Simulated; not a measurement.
**Energy landscape near a NbIr3 structure**

Theory: DFT PBEsol, scalar-relativistic, plane waves, PAW.

Cutoff 420 eV; k points 12×12×12 on the computed 4-atom cell (Γ-centred); Gaussian smearing, width 0.10 eV; no spin polarisation.

Reference cell:

```
Nb Ir
1.0
     3.89000    0.00000    0.00000
     0.00000    3.89000    0.00000
     0.00000    0.00000    3.89000
Nb Ir
1 3
Direct
  0.00000 0.00000 0.00000
  0.00000 0.50000 0.50000
  0.50000 0.00000 0.50000
  0.50000 0.50000 0.00000
```

Each variant moves atoms of this cell by the vectors given, if any (Å), and then applies a symmetric strain (tensor components, Cartesian axes). The reference cell isn't relaxed at this level. Energies are per atom at zero smearing, counted from the lowest variant. Pressure is positive in compression.

1. strain (xx yy zz yz xz xy, %) 4.51 4.51 4.51 0.00 0.00 0.00
2. strain (xx yy zz yz xz xy, %) -1.95 -1.95 -1.95 0.00 0.00 0.00
3. strain (xx yy zz yz xz xy, %) 2.76 2.76 2.76 0.00 0.00 0.00

```
variant  ΔE (meV/atom) P (GPa) space group
      1          222.1   -34.30        Pm-3m
      2            0.0    20.49        Pm-3m
      3           67.8   -24.65        Pm-3m
```

Spin–orbit coupling is left out, which can shift energies with elements as heavy as these.

Run times: 3 timed runs behind this (PBEsol single point; inputs of 4 atoms) took 8.5 to 14 s of wall time each, on one thread (processor not recorded). Launch command: `dft run input.yaml --threads 1 --pin off --max-ram 1331MiB --backend cpu --events-out ev --progress --plain --runs-dir out`. The program was a development build.
